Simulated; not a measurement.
Method: DFT PBE, scalar-relativistic, plane waves, PAW. All cells share a 420 eV cutoff and Γ-centred k meshes spaced at most about 0.3 Å⁻¹ (about 0.25 or finer for metals, 2π included). Spin is collinear in cells that carry moments; the others ran without spin or lost their moments.

Each guess is relaxed in cell and atoms at zero pressure, on a coarse mesh first where it starts far from rest and then on a converged one. The steps can't lower the symmetry of the start, but it can rise. Energies are static (0 K, no zero-point motion).

Two unrelaxed guesses for Cr₂B₃:

Guess 1. (collinear spin from parallel moments)

```
CELL_PARAMETERS angstrom
3.53016 0.00000 0.00000
-1.76508 3.05721 0.00000
0.00000 0.00000 5.20792
ATOMIC_POSITIONS crystal
Cr 0.33333 0.66667 0.00000
Cr 0.66667 0.33333 0.00000
B 0.50000 0.00000 0.50000
B 0.00000 0.50000 0.50000
B 0.50000 0.50000 0.50000
```

Guess 2. (collinear spin from parallel moments)

```
CELL_PARAMETERS angstrom
3.41445 0.00000 0.00000
-1.70722 2.95700 0.00000
0.00000 0.00000 5.09830
ATOMIC_POSITIONS crystal
Cr 0.00000 0.00000 0.50000
Cr 0.00000 0.00000 0.00000
B 0.48460 0.51540 0.50000
B 0.48460 0.96921 0.50000
B 0.03079 0.51540 0.50000
```

Task: Which guess leads to the lower structure, and by how much?

Result: Guess 1 ends lower, by 0.57 eV/atom. Guess 1: P6/mmm at 11.2 Å³/atom → P6/mmm at 10.0 Å³/atom; Guess 2: P-6m2 at 10.3 Å³/atom → P6/mmm at 12.5 Å³/atom. Counting B atoms around Cr (those within 1.25 times the shortest such distance or 1.15 times the sum of covalent radii, 1.27 where that leaves under three; the shortest distance is added where it exceeds 1.18 times the sum of covalent radii; a slash parts the counts of unlike sites), the end of guess 1 has Cr 6 and the end of guess 2 has Cr 6/12 from 3.0 Å. The end of guess 1 holds B–B nets (shortest 2.00 Å); in the end of guess 2 the shortest B–B distance is 2.01 Å, near bonding range too. End of guess 1. Conventional cell: a = 3.994 Å, c = 3.613 Å. Cr has 6 B at 2.14 Å and 3 Cr at 2.31 Å; B has 4 B at 2.00 Å and 4 Cr at 2.14 Å. End of guess 2. Conventional cell: a = 4.018 Å, c = 4.454 Å. Around Cr on its first site lie 2 Cr at 2.23 Å; B has 2 Cr at 2.01 Å and 4 B at 2.01 Å; Cr on its second site is surrounded by 6 B at 2.01 Å and 2 Cr at 2.23 Å.

Cells without such a test can be saddle points. Shaken at random and relaxed again, the end of guess 1 falls into a cell with space group Pmc2_1 (No. 26), 16 meV/atom lower, so it is a saddle point or a shallow minimum. Neither end is the lowest form computed: that has space group Cmcm (No. 63), is reached from a cell as deposited in COD and lies 0.69 eV/atom below the better end. Even the lowest of the cells shown lies +0.26 eV/atom against the elements. Another magnetic order may lie lower. Some structure types and database cells were kept out of the candidates from the start, so a known form may be missing.
